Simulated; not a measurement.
# Sensitivity of the gradients in K2Se with arsenic replacing Se to the input

Cell: a supercell of K2Se (antifluorite type, Fm-3m) built from a COD entry, with all atoms left at the host's positions.

Space group Fm-3m (No. 225); a = 15.3520 Å.

| site | Wyckoff | site symmetry | x | y | z |
| --- | --- | --- | --- | --- | --- |
| K1 | 32f | .3m | 0.1250 | 0.1250 | 0.1250 |
| K4 | 32f | .3m | 0.6250 | 0.3750 | 0.3750 |
| As | 4a | m-3m | 0.0000 | 0.0000 | 0.0000 |
| Se18 | 24d | m.mm | 0.2500 | 0.2500 | 0.0000 |
| Se24 | 4b | m-3m | 0.5000 | 0.5000 | 0.5000 |

One atom of each set is listed; the run and its k-mesh use a cell of 24 atoms with edges of 10.86, 10.86, 10.86 Å.

Reference run. The numbers come from a DFT calculation (PBE, plane waves and PAW, scalar-relativistic, 420 eV cutoff, Γ-centred 2×2×2 k-points, Fermi–Dirac smearing 0.01 eV, cell charge -1).

Task: The input is changed as follows: `basis.ecutrho_ratio`: not typed → 6; `scf.occupations.method`: fermi_dirac → gaussian; `scf.occupations.width`: 0.01 → 0.15. What happens to V_zz (10²¹ V/m²) and η?

Result: 

| site | V_zz reference | η reference | V_zz changed | η changed |
| --- | --- | --- | --- | --- |
| K1 | -0.61 | 0.00 | -0.61 | 0.00 |
| K4 | 0.14 | 0.00 | 0.14 | 0.00 |
| As | 0.00 | – | 0.00 | – |
| Se18 | -2.55 | 0.27 | -2.53 | 0.27 |

No V_zz moves by more than 0.02. In per cent, |V_zz| changes by 0 on K, -1 on Se (all sites that start above 0.5). Other sites without a gradient aren't listed. SCF iterations: 9 and 9.

On the reference run: The defect repeats with the cell of 24 atoms, so it feels its images: sites between two images don't show the values beside a lone defect, and zeros or small values of η there can come from the images' arrangement. A uniform background compensates the cell's charge. With a gap of 0.5 eV on this mesh, small gradients can still move by 0.1 × 10²¹ V/m² or more as the k-mesh gets denser. The neighbours have not yet relaxed around the defect (largest force 0.14 eV/Å), so a real crystal will differ.

Cost: of two timed runs behind this (inputs of 24 atoms), the shorter took 92 s of wall time and the longer 1.7 min, on one thread of Intel Xeon at 2.5 GHz (Skylake/Cascade Lake). Launch command: `dft run input.yaml --threads 1 --pin off --max-ram 3072MiB --backend cpu --events-out ev --progress --plain --runs-dir out`. The machines were shared, so the times are rough. The program was a development build.
